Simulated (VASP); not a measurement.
Write the native input for VASP 6.6.1 that does the following.

```
Task                   : single point
Functional             : PBE
Dispersion             : D3(BJ)
Potentials or basis    : VASP PAW PBE potentials, release 64 (In_d, Ag, Te)
Cutoff                 : 520 eV
k mesh                 : 12 × 12 × 12
Occupations            : gaussian, width 0.1 eV
Spin                   : no spin polarisation
Dipole correction      : no
Further INCAR settings : ALGO = Fast; EDIFF = 1e-06; NBANDS = 26
```

The structure of InAgTe2 lies in POSCAR:

```
InAgTe2
1.0
    2.1092823966      1.2177947594      6.8429322043
   -2.1092823966      1.2177947594      6.8429322043
    0.0000000000     -2.4355895189      6.8429322043
In Ag Te
1 1 2
Direct
    0.5000000000      0.5000000000      0.5000000000
    0.0000000000      0.0000000000      0.0000000000
    0.2534982875      0.2534982875      0.2534982875
    0.7465017125      0.7465017125      0.7465017125
```

The cell comes from a database or a generator and needn't be the stable form of this composition.

The cell isn't the ideal one: relaxed again under DFT PBE+D3(BJ), scalar-relativistic, plane waves, PAW.

The input as run:

INCAR

```
  PREC = Accurate
  ENCUT = 520
  EDIFF = 1E-6
  ISMEAR = 0
  SIGMA = 0.1
  LREAL = F
  LASPH = T
  NELM = 100
  ALGO = Fast
  ISIF = 2
  LWAVE = F
  LCHARG = F
  GGA = PE
  IVDW = 12
  NBANDS = 26
```

KPOINTS

```
regular mesh
0
Gamma
  12 12 12
```

Potentials or basis: VASP PAW PBE potentials, release 64 (In_d, Ag, Te).

Run with:

```bash
$ cat potpaw_PBE.64/In_d/POTCAR potpaw_PBE.64/Ag/POTCAR potpaw_PBE.64/Te/POTCAR > POTCAR
$ mpirun -np 1 vasp_std > vasp.out
```

It gave:

```
Pressure                   : 0.0 GPa
Largest force              : 0.004 eV/Å
Band gap on the k mesh     : none (metal or under the smearing width)
Dispersion energy per atom : -0.455 eV
```

Caveat: pairwise dispersion overbinds metals, which lowers pressure and volume.

Run time: 14 min on 1 thread of Intel(R) Xeon(R) 6975P-C (Granite Rapids) (shared host), peak memory 0.78 GiB.
